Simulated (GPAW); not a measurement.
# Cr (Im-3m) in GPAW: settings compared, part 3 of 3

GPAW 26.7.0.

## 5. Density of states, r4SCAN (volume scaled by 0.96)

Input file run.py:

```python
import numpy as np
import spglib
from ase import Atoms
from ase.dft.bandgap import bandgap
from ase.io import read, write
from ase.units import GPa
from gpaw import GPAW, PW

atoms = read('Cr.cif')
cell, positions, numbers = spglib.find_primitive(
    (atoms.cell[:], atoms.get_scaled_positions(), atoms.numbers), symprec=1e-4)
atoms = Atoms(numbers, cell=cell, scaled_positions=positions, pbc=True)

calc = GPAW(mode=PW(600),
            xc='MGGA_X_R4SCAN+MGGA_C_R2SCAN',
            kpts={'size': (13, 13, 13), 'gamma': True},
            occupations={'name': 'fermi-dirac', 'width': 0.05},
            setups={'Cr': 'v3'},
            nbands=-8,
            convergence={'density': 1e-05, 'energy': 1e-05},
            maxiter=150,
            txt='gpaw.txt')
atoms.calc = calc
energy = atoms.get_potential_energy()
forces = atoms.get_forces()
stress = atoms.get_stress()
calc.write('gs.gpw')
write('result.traj', atoms)
print(f'Energy: {energy:.6f} eV')
print('Forces (eV/A):')
print(forces.round(4))
print('Stress (GPa):', (stress / GPa).round(3))
print('Fermi level:', round(calc.get_fermi_level(), 4), 'eV')
print(f'Gap: {bandgap(calc)[0]:.4f} eV, direct: {bandgap(calc, direct=True)[0]:.4f} eV')

dense = calc.fixed_density(kpts={'size': (19, 19, 19), 'gamma': True}, update_fermi_level=True,
                           nbands=-15, convergence={'bands': 'CBM+6.0', 'eigenstates': 1e-6}, txt='dos.txt')
ef = dense.get_fermi_level()
dos = dense.dos(shift_fermi_level=False)
energies = np.linspace(ef - 14, ef + 6, 401)
spins = [None]
columns = [energies] + [dos.raw_dos(energies, spin=s, width=0.0) for s in spins]
for symbol, l in [('Cr', 0), ('Cr', 1), ('Cr', 2)]:
    for s in spins:
        columns.append(sum(dos.raw_pdos(energies, a=a.index, l=l, spin=s, width=0.0)
                           for a in atoms if a.symbol == symbol))
np.savetxt('dos.dat', np.array(columns).T, fmt='%.4f')
print('Fermi level on the dense mesh:', round(ef, 4), 'eV')
```

Input file Cr.cif:

```cif
data_Cr
_cell_length_a 2.92877417
_cell_length_b 2.92877417
_cell_length_c 2.92877417
_cell_angle_alpha 90.00000000
_cell_angle_beta 90.00000000
_cell_angle_gamma 90.00000000
_space_group_name_H-M_alt 'Im-3m'
_space_group_name_Hall '-I 4 2 3'
_space_group_IT_number 229
loop_
_space_group_symop_operation_xyz
'x,y,z'
'-x,-y,-z'
'-y,x,z'
'y,-x,-z'
'-x,-y,z'
'x,y,-z'
'y,-x,z'
'-y,x,-z'
'x,-y,-z'
'-x,y,z'
'-y,-x,-z'
'y,x,z'
'-x,y,-z'
'x,-y,z'
'y,x,-z'
'-y,-x,z'
'z,x,y'
'-z,-x,-y'
'z,-y,x'
'-z,y,-x'
'z,-x,-y'
'-z,x,y'
'z,y,-x'
'-z,-y,x'
'-z,x,-y'
'z,-x,y'
'-z,-y,-x'
'z,y,x'
'-z,-x,y'
'z,x,-y'
'-z,y,x'
'z,-y,-x'
'y,z,x'
'-y,-z,-x'
'x,z,-y'
'-x,-z,y'
'-y,z,-x'
'y,-z,x'
'-x,z,y'
'x,-z,-y'
'-y,-z,x'
'y,z,-x'
'-x,-z,-y'
'x,z,y'
'y,-z,-x'
'-y,z,x'
'x,-z,y'
'-x,z,-y'
'x+1/2,y+1/2,z+1/2'
'-x+1/2,-y+1/2,-z+1/2'
'-y+1/2,x+1/2,z+1/2'
'y+1/2,-x+1/2,-z+1/2'
'-x+1/2,-y+1/2,z+1/2'
'x+1/2,y+1/2,-z+1/2'
'y+1/2,-x+1/2,z+1/2'
'-y+1/2,x+1/2,-z+1/2'
'x+1/2,-y+1/2,-z+1/2'
'-x+1/2,y+1/2,z+1/2'
'-y+1/2,-x+1/2,-z+1/2'
'y+1/2,x+1/2,z+1/2'
'-x+1/2,y+1/2,-z+1/2'
'x+1/2,-y+1/2,z+1/2'
'y+1/2,x+1/2,-z+1/2'
'-y+1/2,-x+1/2,z+1/2'
'z+1/2,x+1/2,y+1/2'
'-z+1/2,-x+1/2,-y+1/2'
'z+1/2,-y+1/2,x+1/2'
'-z+1/2,y+1/2,-x+1/2'
'z+1/2,-x+1/2,-y+1/2'
'-z+1/2,x+1/2,y+1/2'
'z+1/2,y+1/2,-x+1/2'
'-z+1/2,-y+1/2,x+1/2'
'-z+1/2,x+1/2,-y+1/2'
'z+1/2,-x+1/2,y+1/2'
'-z+1/2,-y+1/2,-x+1/2'
'z+1/2,y+1/2,x+1/2'
'-z+1/2,-x+1/2,y+1/2'
'z+1/2,x+1/2,-y+1/2'
'-z+1/2,y+1/2,x+1/2'
'z+1/2,-y+1/2,-x+1/2'
'y+1/2,z+1/2,x+1/2'
'-y+1/2,-z+1/2,-x+1/2'
'x+1/2,z+1/2,-y+1/2'
'-x+1/2,-z+1/2,y+1/2'
'-y+1/2,z+1/2,-x+1/2'
'y+1/2,-z+1/2,x+1/2'
'-x+1/2,z+1/2,y+1/2'
'x+1/2,-z+1/2,-y+1/2'
'-y+1/2,-z+1/2,x+1/2'
'y+1/2,z+1/2,-x+1/2'
'-x+1/2,-z+1/2,-y+1/2'
'x+1/2,z+1/2,y+1/2'
'y+1/2,-z+1/2,-x+1/2'
'-y+1/2,z+1/2,x+1/2'
'x+1/2,-z+1/2,y+1/2'
'-x+1/2,z+1/2,-y+1/2'
loop_
_atom_site_label
_atom_site_type_symbol
_atom_site_symmetry_multiplicity
_atom_site_Wyckoff_symbol
_atom_site_fract_x
_atom_site_fract_y
_atom_site_fract_z
_atom_site_occupancy
Cr1 Cr 2 a 0.0000000000 0.0000000000 0.0000000000 1
```

Potentials or basis: GPAW PAW data sets (gpaw-data 1.2.1), newer versions, pw.

Command:

```console
OMP_NUM_THREADS=1 python run.py
```

gpaw.txt:

```text
__  _  _
 | _ |_)|_||  |
 |__||  | ||/\| - 26.7.0

Input parameters:
  mode=PW(ecut=600.0),
  convergence={'density': 1e-05, 'energy': 1e-05},
  kpts=MonkhorstPack(size=(13, 13, 13), gamma=True),
  maxiter=150,
  nbands=-8,
  occupations=Occupations(name='fermi-dirac', width=0.05),
  setups={'Cr': 'v3'},
  xc=XC(name='MGGA_X_R4SCAN+MGGA_C_R2SCAN')

Diagonalizing LCAO Hamiltonian
Converting LCAO to pw mode

       Cr

Atoms  # Å, Bohr magnetons
|   | symbol |        x |        y |        z |    initial magnetic moments |
|---|--------|----------|----------|----------|-----------------------------|
| 0 |     Cr | 0.000000 | 0.000000 | 0.000000 | ( 0.0000,  0.0000,  0.0000) |

Unit cell  # Å
| periodic |         x |         y |         z |  lengths |     angles |
|----------|-----------|-----------|-----------|----------|------------|
|      yes | -1.464387 |  1.464387 |  1.464387 | 2.536393 | 109.471221 |
|      yes |  1.464387 | -1.464387 |  1.464387 | 2.536393 | 109.471221 |
|      yes |  1.464387 |  1.464387 | -1.464387 | 2.536393 | 109.471221 |

Number of symmetries: 48
Symmetry operations  # r_c * U_cc + t_c -> r_c
|    | kind |            matrix            |
|----|------|------------------------------|
|  0 |  σ   |  1, 1, 1,  0, 0,-1,  0,-1, 0 |
|  1 |  C4  |  1, 1, 1,  0, 0,-1, -1, 0, 0 |
|  2 |  C2  |  1, 1, 1,  0,-1, 0,  0, 0,-1 |
|  3 |  S6  |  1, 1, 1,  0,-1, 0, -1, 0, 0 |
|  4 |  S6  |  1, 1, 1, -1, 0, 0,  0, 0,-1 |
|  5 |  C4  |  1, 1, 1, -1, 0, 0,  0,-1, 0 |
|  6 |  E   |  1, 0, 0,  0, 1, 0,  0, 0, 1 |
|  7 |  σ   |  1, 0, 0,  0, 1, 0, -1,-1,-1 |
|  8 |  σ   |  1, 0, 0,  0, 0, 1,  0, 1, 0 |
|  9 |  C3  |  1, 0, 0,  0, 0, 1, -1,-1,-1 |
| 10 |  C3  |  1, 0, 0, -1,-1,-1,  0, 1, 0 |
| 11 |  σ   |  1, 0, 0, -1,-1,-1,  0, 0, 1 |
| 12 |  σ   |  0, 1, 0,  1, 0, 0,  0, 0, 1 |
| 13 |  C2  |  0, 1, 0,  1, 0, 0, -1,-1,-1 |
| 14 |  C3  |  0, 1, 0,  0, 0, 1,  1, 0, 0 |
| 15 |  S4  |  0, 1, 0,  0, 0, 1, -1,-1,-1 |
| 16 |  S4  |  0, 1, 0, -1,-1,-1,  1, 0, 0 |
| 17 |  C3  |  0, 1, 0, -1,-1,-1,  0, 0, 1 |
| 18 |  C3  |  0, 0, 1,  1, 0, 0,  0, 1, 0 |
| 19 |  S4  |  0, 0, 1,  1, 0, 0, -1,-1,-1 |
| 20 |  σ   |  0, 0, 1,  0, 1, 0,  1, 0, 0 |
| 21 |  C3  |  0, 0, 1,  0, 1, 0, -1,-1,-1 |
| 22 |  C2  |  0, 0, 1, -1,-1,-1,  1, 0, 0 |
| 23 |  S4  |  0, 0, 1, -1,-1,-1,  0, 1, 0 |
| 24 |  C4  |  0, 0,-1,  1, 1, 1,  0,-1, 0 |
| 25 |  σ   |  0, 0,-1,  1, 1, 1, -1, 0, 0 |
| 26 |  S6  |  0, 0,-1,  0,-1, 0,  1, 1, 1 |
| 27 |  C2  |  0, 0,-1,  0,-1, 0, -1, 0, 0 |
| 28 |  C4  |  0, 0,-1, -1, 0, 0,  1, 1, 1 |
| 29 |  S6  |  0, 0,-1, -1, 0, 0,  0,-1, 0 |
[... 101 lines left out ...]
  Backstep threshold: 4.0
  History deletion threshold: 6.0
  Fourier metric: weight=20.0, sigma=0.015

occupation numbers:
  Fermi-Dirac:
    width: 0.0500  # eV

poisson solver:
  ecut: 4800.0  # eV

xc functional:
  name: MGGA_X_R4SCAN+MGGA_C_R2SCAN with 2 nearest neighbor stencil

convergence criteria:
- Maximum integral of absolute [dens]ity change: 1e-05 electrons / valence electron
- Maximum [total energy] change in last 3 cyles: 1e-05 eV / valence electron
- Maximum integral of absolute [eigenst]ate change: 4e-08 eV^2 / valence electron
maximum number of iterations: 150

SCF iterations
|iter     | |      energy | eigst |  dens |
|---------|-|-------------|-------|-------|
|iter:   1| |  -22.010104 | +0.21 |       |
|iter:   2| |  -16.026810 | -1.09 | -0.83 |
|iter:   3| |  -15.127047 | -0.99 | -0.92 |
|iter:   4| |  -15.193712 | -1.29 | -1.29 |
|iter:   5| |  -15.229048 | -1.78 | -1.85 |
|iter:   6| |  -15.232926 | -2.64 | -2.25 |
|iter:   7| |  -15.231512 | -3.07 | -2.41 |
|iter:   8| |  -15.231094 | -3.87 | -2.92 |
|iter:   9| |  -15.231083 | -4.48 | -3.93 |
|iter:  10| |  -15.231043c| -4.72 | -3.60 |
|iter:  11| |  -15.231033c| -5.06 | -4.79 |
|iter:  12| |  -15.231024c| -5.41 | -4.30 |
|iter:  13| |  -15.231021c| -5.73 | -5.15c|
|iter:  14| |  -15.231018c| -6.00 | -4.57 |
|iter:  15| |  -15.231017c| -6.34 | -5.17c|
|iter:  16| |  -15.231016c| -6.61 | -5.04c|
|iter:  17| |  -15.231016c| -6.87 | -6.11c|
|iter:  18| |  -15.231016c| -7.13 | -5.15c|
|iter:  19| |  -15.231016c| -7.38 | -5.91c|
|iter:  20| |  -15.231016c| -7.64c| -5.23c|

Converged in 20 steps
Energy contributions relative to reference atoms: (reference = -28586.150033)

Energy contributions:
  Kinetic:          -1.540868
  Coulomb:          -5.072854
  Zero:              0.171092
  External:          0.000000
  Xc:               -8.786757
  Entropy:          -0.003257
  Spinorbit:         0.000000
  ----------------------------
  Free energy:     -15.232644
  Extrapolated:    -15.231016

dipole moment: (-4.764224, -4.764224, -4.764224)  # |e|*Ang

Fermi level: 11.156
Eigenvalues  # (at kpt = [0.000, 0.000, 0.000])
| band index |      eig [eV] | occ [0-2] |
|------------|---------------|-----------|
|          0 |       -63.584 |     2.000 |
|          1 |       -33.293 |     2.000 |
|          2 |       -33.293 |     2.000 |
|          3 |       -33.293 |     2.000 |
|          4 |         2.995 |     2.000 |
|          5 |        10.214 |     2.000 |
|          6 |        10.214 |     2.000 |
|          7 |        10.214 |     2.000 |
|          8 |        12.421 |     0.000 |
|          9 |        12.421 |     0.000 |
|         10 |        33.869 |     0.000 |
|         11 |        33.869 |     0.000 |
|         12 |        33.869 |     0.000 |
|         13 |        40.440 |     0.000 |
|         14 |        40.440 |     0.000 |

No gap
No difference between direct/indirect transitions

Forces  # eV/Ang
|        x |        y |        z |
|----------|----------|----------|
| -0.00000 | -0.00000 | -0.00000 |  # Cr   0

Stress tensor  # eV/Ang^3
|        x |         y |         z |
|----------|-----------|-----------|
| 0.148837 |  0.000000 |  0.000000 |
| 0.000000 |  0.148837 | -0.000000 |
| 0.000000 | -0.000000 |  0.148837 |

# Writing to gs.gpw (mode='')
```

Wall time 3.3 min (1 thread of Arm Neoverse V1, shared host); peak memory 0.48 GiB.

Results:

- Free energy: -15.2326 eV
- Pressure: -23.8 GPa
- Band gap on the k mesh: none (metal or under the smearing width)
- Density of states at the Fermi level: 0.60 states/eV per cell

Levels at points of the mesh, in eV from the Fermi level:
| k point | band 4 | band 5 | band 6 | band 7 | band 8 | band 9 | band 10 | band 11 |
| --- | --- | --- | --- | --- | --- | --- | --- | --- |
| (0.00, 0.00, 0.00) | -44.45 | -8.16 | -0.94 | -0.94 | -0.94 | 1.27 | 1.27 | 22.71 |

States per cell in windows of 1 eV (zero at the Fermi level; states under -8 eV left out):
| from (eV) | total |
| --- | --- |
| -8.0 | 0.05 |
| -7.0 | 0.10 |
| -6.0 | 0.16 |
| -5.0 | 0.40 |
| -4.0 | 1.14 |
| -3.0 | 1.37 |
| -2.0 | 2.06 |
| -1.0 | 0.72 |
| 0.0 | 1.32 |
| 1.0 | 2.84 |
| 2.0 | 0.76 |
| 3.0 | 0.33 |
| 4.0 | 0.28 |
| 5.0 | 0.23 |

Caveat: the PAW data sets were made with another functional, which shifts forces and pressure a little; the run has no spin polarisation. Spin polarisation is off, so any magnetic state and its effect on volume and gap are missing.

## 6. Atomic charges, PBE+U, collinear spin, random start (cell strained at random at fixed volume)

Input file run.py:

```python
import numpy as np
from ase.dft.bandgap import bandgap
from ase.io import read, write
from ase.units import Bohr, GPa
from gpaw import GPAW, PW
from gpaw.analyse.hirshfeld import HirshfeldPartitioning

atoms = read('POSCAR')
atoms.set_initial_magnetic_moments([2.24])

calc = GPAW(mode=PW(600),
            xc='PBE',
            kpts={'size': (9, 9, 9), 'gamma': True},
            occupations={'name': 'fermi-dirac', 'width': 0.05},
            setups={'Cr': ':d,5.3'},
            nbands=11,
            convergence={'density': 1e-05, 'energy': 1e-05},
            maxiter=150,
            legacy_gpaw=True,
            txt='gpaw.txt')
atoms.calc = calc
energy = atoms.get_potential_energy()
forces = atoms.get_forces()
stress = atoms.get_stress()
calc.write('gs.gpw')
write('result.traj', atoms)
print(f'Energy: {energy:.6f} eV')
print('Forces (eV/A):')
print(forces.round(4))
print('Stress (GPa):', (stress / GPa).round(3))
print('Moments:', calc.get_magnetic_moments().round(3))
print('Fermi level:', round(calc.get_fermi_level(), 4), 'eV')
print(f'Gap: {bandgap(calc)[0]:.4f} eV, direct: {bandgap(calc, direct=True)[0]:.4f} eV')

hirshfeld = HirshfeldPartitioning(calc)
print('Hirshfeld charges:', *np.round(hirshfeld.get_charges(), 4))
print('Hirshfeld volume ratios:', *np.round(hirshfeld.get_effective_volume_ratios(), 4))

# fields on the real-space grid
write('density.cube', atoms, data=calc.get_pseudo_density() * Bohr**3)
write('potential.cube', atoms, data=calc.get_electrostatic_potential())
write('spin.cube', atoms, data=(calc.get_pseudo_density(spin=0) - calc.get_pseudo_density(spin=1)) * Bohr**3)
```

Input file POSCAR:

```
Cr
1.0
   -1.4813870000      1.4804750000      1.4947860000
    1.5170570000     -1.4669910000      1.5169720000
    1.4565860000      1.4421910000     -1.4813020000
Cr
1
Direct
    0.0000000000      0.0000000000      0.0000000000
```

Potentials or basis: GPAW PAW data sets (gpaw-data 1.2.1), pw.

Command:

```console
OMP_NUM_THREADS=1 python run.py
```

Run time: 1.8 min. Hardware: 1 thread of Arm Neoverse V1, shared host; peak memory 0.26 GiB.

Results (log left out):

- Free energy: -5.7820 eV
- Pressure: 75.5 GPa
- Band gap on the k mesh: none (metal or under the smearing width)
- Net moment: 4.54 μB per cell
- Site moments: Cr +3.95 μB

Stress tensor (GPa, compression positive):
```
75.35  2.22 -3.33
 2.22 75.72 -1.46
-3.33 -1.46 75.44
```

Levels at points of the mesh, in eV from the Fermi level:
Spin up:
```csv
k point,band 3,band 4,band 5,band 6,band 7
"(0.00, 0.00, 0.00)",-3.25,-3.08,-1.95,-1.76,11.76
```
Spin down:
| k point | band 1 | band 2 | band 3 | band 4 | band 5 | band 6 |
| --- | --- | --- | --- | --- | --- | --- |
| (0.00, 0.00, 0.00) | -6.84 | 5.71 | 5.92 | 6.14 | 7.93 | 8.22 |

Caveat: the U is typed as a test and isn't derived for this compound. The state reached can hang on the start; a lower one may exist.

## 7. Overview

| task | level | potentials or basis | spin | U | cell | k mesh | older calculator (legacy_gpaw) | maxiter | k mesh for the DOS | dos width | data set | other keys | gap on the mesh (eV) | pressure (GPa) | moment (μB) |
| --- | --- | --- | --- | --- | --- | --- | --- | --- | --- | --- | --- | --- | --- | --- | --- |
| density of states | C09-vdW | JTH PAW 2.0, PBE, pw | collinear, random start | - | volume scaled by 0.96 | 9 × 9 × 9 | yes | 100 | 13 × 13 × 13 | 0.05 eV | Cr jth | several, not listed | none | - | 0.00 |
| relaxation of cell and atoms | PBEsol+U | PAW data sets generated in the run's folder for this functional, pw | collinear, random start | Cr d U = 5.3 eV | relaxed from: volume scaled by 1.08 | 12 × 12 × 12 | - | 150 | - | - | - | - | none | 0.0 | 4.77 |
| equation of state | BLYP+D3(BJ) | PAW data sets generated in the run's folder for this functional, pw | collinear, random start | - | as given | 12 × 12 × 12 | - | 150 | - | - | - | - | - | - | - |
| density of states | r4SCAN | GPAW PAW data sets (gpaw-data 1.2.1), newer versions, pw | off | - | volume scaled by 0.96 | 13 × 13 × 13 | - | 150 | 19 × 19 × 19 | 0 eV | Cr v3 | - | none | -23.8 | - |
| atomic charges | PBE+U | GPAW PAW data sets (gpaw-data 1.2.1), pw | collinear, random start | Cr d U = 5.3 eV | cell strained at random at fixed volume | 9 × 9 × 9 | yes | 150 | - | - | - | - | none | 75.5 | 4.54 |

Alike in all rows: cutoff (eV) 600; smearing fermi-dirac 0.05 eV.

Caveats: the PAW data sets were made with another functional, which shifts forces and pressure a little (some runs); the U is typed as a test and isn't derived for this compound (some runs); the program truncates these outside data sets (some runs); each step starts from the last one's moments, so a moment once lost doesn't come back (some runs); the real-space grid changes only in steps as the cell moves (some runs).

Absolute energies hang on the potentials; compare differences alone.
